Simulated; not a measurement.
TiNi: the effect of functional

Crystal: TiNi.

```xyz
2
Lattice="3.0467 0.0000 0.0000 0.0000 3.0467 0.0000 0.0000 0.0000 3.0467" Properties=species:S:1:pos:R:3 pbc="T T T"
Ni    0.0000    0.0000    0.0000
Ti    1.5233    1.5233    1.5233
```

The cell comes from a database or a generator and needn't be the stable form of this composition.

The cell isn't the ideal one: volume scaled by 1.06.

Alike in all runs:

```yaml
Program: an electronic-structure code
Task: single point
Potentials_or_basis: built-in PAW
k_mesh: 9 × 9 × 9
Occupations: fermi-dirac, width 0.05 eV
Spin: collinear spin, ferromagnetic start
Starting_moments: "[1.0, 1.0] μB"
```

Problem. One run gave: pressure -8.5 GPa; moment 0.67 μB. Which functional did it use?
A. LDA
B. PBEsol
C. r2SCAN

Solution. C.

```tsv
functional	cutoff	pressure (GPa)	moment (μB)
LDA	420 eV (not typed: the program's choice for these potentials)	-16.5	0.00
PBEsol	420 eV (not typed: the program's choice for these potentials)	-11.4	0.00
r2SCAN	500 eV (not typed: the program's choice for these potentials)	-8.5	0.67
```

Caveats: the PAW data sets come from PBE, with cores solved anew for the run's functional, which leaves a small shift of forces and pressure; the starting moments weren't kept (some runs); the magnetic or orbital state may not be the lowest (some runs).

Wall times with 2 atoms in the input: LDA single point, 2.6 s; PBEsol single point, 3.4 s; r2SCAN single point, 29 s. They ran on 2 threads of Arm Neoverse V1. Launch command: `dft run input.yaml --threads 2 --pin off --max-ram 5632MiB --backend cpu --events-out ev --progress --plain --runs-dir out`. This isn't a like-for-like benchmark. The hosts were shared with other jobs. The program was a development build.
